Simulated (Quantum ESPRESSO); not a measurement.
# InPt: equation of state with r2SCAN

The system is InPt.

```
CELL_PARAMETERS angstrom
1.58244 0.91362 4.32863
-1.58244 0.91362 4.32863
0.00000 -1.82725 4.32863
ATOMIC_POSITIONS crystal
Pt 0.00000 0.00000 0.00000
In 0.50000 0.50000 0.50000
```

The cell comes from a database or a generator and needn't be the stable form of this composition.

```yaml
Program: Quantum ESPRESSO 7.5
Task: equation of state
Functional: r2SCAN
Potentials_or_basis: SG15 PBE 1.2
Cutoff: 952 eV
Density_cutoff: 3810 eV
k_mesh: 5 × 5 × 5
Occupations: fermi-dirac, width 0.05 eV
Spin: no spin polarisation
```

```
Equilibrium volume                        : 18.00 Å³/atom
Bulk modulus at fixed shape and positions : 150 GPa
Pressure derivative of the bulk modulus   : 5.4
```

Energy against volume, from the lowest point:
| volume (Å³/atom) | energy (meV/atom) |
| --- | --- |
| 17.648 | 3.31 |
| 18.023 | 0.00 |
| 18.399 | 3.97 |
| 18.774 | 14.32 |
| 19.150 | 30.25 |
| 19.525 | 51.04 |
| 19.901 | 76.08 |

All runs of the series together: 34 min on 2 threads of Arm Neoverse V2 (shared host).

Caveat: the k mesh is coarse (spacing up to 0.47 Å⁻¹), so the values aren't converged; the potentials were made for another functional, which shifts forces and pressure; the cell was scaled at fixed shape and fractional positions, which overstates the stiffness of a crystal with free parameters, most of all of layers and chains. The run has no spin-orbit coupling, so splittings on Pt are missing.
